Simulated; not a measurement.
ScF3 under changes of volume

One of the cells (16.150 Å³/atom); the others are scaled copies at fixed shape and fractional positions:

```
Sc F
1.0
     4.01245    0.00000    0.00000
     0.00000    4.01245    0.00000
     0.00000    0.00000    4.01245
Sc F
1 3
Direct
  0.00000 0.00000 0.00000
  0.00000 0.00000 0.50000
  0.00000 0.50000 0.00000
  0.50000 0.00000 0.00000
```

| Quantity | Value |
| --- | --- |
| Program | unnamed code |
| Functional | BLYP |
| Potentials or basis | built-in PAW |
| Cutoff | 420 eV (not typed: the program's choice for these potentials) |
| k mesh | 7 × 7 × 7 |
| Occupations | fermi-dirac, width 0.05 eV |
| Spin | no spin polarisation |

| volume (Å³/atom) | energy over the lowest point (meV/atom) | pressure (GPa) | gap on the mesh (eV) |
| --- | --- | --- | --- |
| 15.181 | 69.96 | 13.2 | 6.71 |
| 15.504 | 46.21 | 10.3 | 6.60 |
| 15.827 | 28.07 | 7.8 | 6.49 |
| 16.150 | 14.79 | 5.4 | 6.38 |
| 16.473 | 5.94 | 3.3 | 6.27 |
| 16.796 | ? | ? | ? |
| 17.119 | 0.00 | -0.2 | 6.06 |

Question: What does the run at 16.796 Å³/atom give?

Answer: Energy over the lowest point 1.08 meV/atom; pressure 1.5 GPa; gap on the mesh 6.17 eV.

Worked out: A Birch-Murnaghan fit of order 3 (a polynomial in V^(-2/3)) to the other rows has its minimum at 17.07 Å³/atom with B0 = V·E''(V) = 87 GPa and B' = 4.4. It gives 1.17 meV/atom at 16.796 Å³/atom, against the run's 1.08, and -dE/dV = 1.4 GPa, against 1.5. A straight line through the other rows of the gap, of slope -5.42 eV per unit of ln V, gives 6.17 eV, against the run's 6.17.

Energies are extrapolated to zero smearing.

Caveats: odd divisions of the mesh miss points on the zone boundary, where band edges often lie, so the gap on the mesh can be too wide; the PAW data sets come from PBE, with cores solved anew for the run's functional, which leaves a small shift of forces and pressure.

A mesh can miss the band edges.

Run times: 7 timed runs behind this (BLYP single point; inputs of 4 atoms) took 1 to 1.5 s of wall time each (median 1.1 s), on 2 threads of Arm Neoverse V1. Launch command: `dft run input.yaml --threads 2 --pin off --max-ram 5120MiB --backend cpu --events-out ev --progress --plain --runs-dir out`. The hosts were shared, and the program was a development build.
